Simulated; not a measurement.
**Cr2O3: predicting SCF behaviour**

System: Cr2O3, an experimental structure (space group R-3c); the cell holds 10 atoms. Sizeable forces remain on the atoms, so the positions aren't those of the computed minimum. The computed pressure is over 10 GPa in size, so the cell is far from the computed equilibrium volume. Source: COD entry 9015692; the sample's temperature and pressure aren't taken into account, and it need not be the stable phase.

```yaml
crystal:
  lattice:
    - [2.35700, 1.36081, 4.34300]
    - [-2.35700, 1.36081, 4.34300]
    - [0.00000, -2.72163, 4.34300]
  atoms:
    - { symbol: Cr, position: [0.34580, 0.34580, 0.34580] }
    - { symbol: Cr, position: [0.15420, 0.15420, 0.15420] }
    - { symbol: Cr, position: [0.65420, 0.65420, 0.65420] }
    - { symbol: Cr, position: [0.84580, 0.84580, 0.84580] }
    - { symbol: O, position: [0.56460, 0.93540, 0.25000] }
    - { symbol: O, position: [0.25000, 0.56460, 0.93540] }
    - { symbol: O, position: [0.93540, 0.25000, 0.56460] }
    - { symbol: O, position: [0.43540, 0.06460, 0.75000] }
    - { symbol: O, position: [0.75000, 0.43540, 0.06460] }
    - { symbol: O, position: [0.06460, 0.75000, 0.43540] }
```

Atoms are numbered from 1 in the order listed.

Level of theory: DFT, LDA, PAW, plane waves, scalar-relativistic in a development build ahead of 0.2.0.

| Setting | Value |
| --- | --- |
| Plane-wave cutoff | 420 eV |
| k-point mesh | 4×4×4 (Γ-centred) |
| Occupations | Fermi–Dirac smearing, 0.03 eV |
| Valence electrons | 92 |
| Spin | collinear, starting moments Cr1 3.00, Cr2 3.00, Cr3 3.00, Cr4 3.00 μB |

The total moment includes the space between the atomic spheres.

The starting density is a sum of atomic densities. β is the mixing step of the charge; the magnetisation has a step of its own, which the program sets unless it is named.

A semilocal functional without U tends to delocalise d and f electrons, and can give a metal where the real compound is an insulator. Only one magnetic start was run, with no search, so the state need not be the lowest.

Default run: converged in 12 iterations, ferromagnetic, site moments Cr1 1.62, Cr2 1.62, Cr3 1.62, Cr4 1.62 μB, total 8.36 μB per cell, no gap on the k-mesh. The search for lower states is off, and runs that name a mixer don't switch to direct minimisation.

Question: What happens with misspelt key scf.maxiter?

Answer: Input refused. YAML parse error: error: line 29 column 3: unknown field `maxiter`, expected one of max_iter, algorithm, n_extra_bands, self_checks, convergence, lower_state_search, omitted_lower_state_checks, lower_solution_reach, mixing, occupations, eigensolver, initial_density, exx [...]

Question: What happens with Fermi–Dirac width 0.001 eV, no switch to direct minimisation (limit 50 iterations)?

Answer: Converged in 10 iterations: free energy shifted by +1.7 meV/atom, zero-width estimate shifted by +0.4 meV/atom, forces change by up to 0.111 eV/Å, pressure 21.8 GPa against 20.9, moments Cr1 1.68, Cr2 1.68, Cr3 1.68, Cr4 1.68 μB against Cr1 1.62, Cr2 1.62, Cr3 1.62, Cr4 1.62.

Question: Change to k-point mesh 2x2x2 (limit 50 iterations). Does it converge, and to what?

Answer: Converged in 10 iterations: free energy shifted by -7.4 meV/atom, forces change by up to 0.241 eV/Å, pressure 21.5 GPa against 20.9, moments Cr1 1.67, Cr2 1.67, Cr3 1.67, Cr4 1.67 μB against Cr1 1.62, Cr2 1.62, Cr3 1.62, Cr4 1.62.

The run was started with:
```sh
dft run input.yaml --threads 2 --pin off --max-ram 5120MiB --backend cpu --events-out ev --progress --plain --runs-dir out
```

Machine: 2 threads of Arm Neoverse V2, on a shared host.

Question: About how long does the default run take there, and how much memory does it need?

Answer: 7 s, 0.43 GiB (12 iterations, 13 k-points after symmetry).
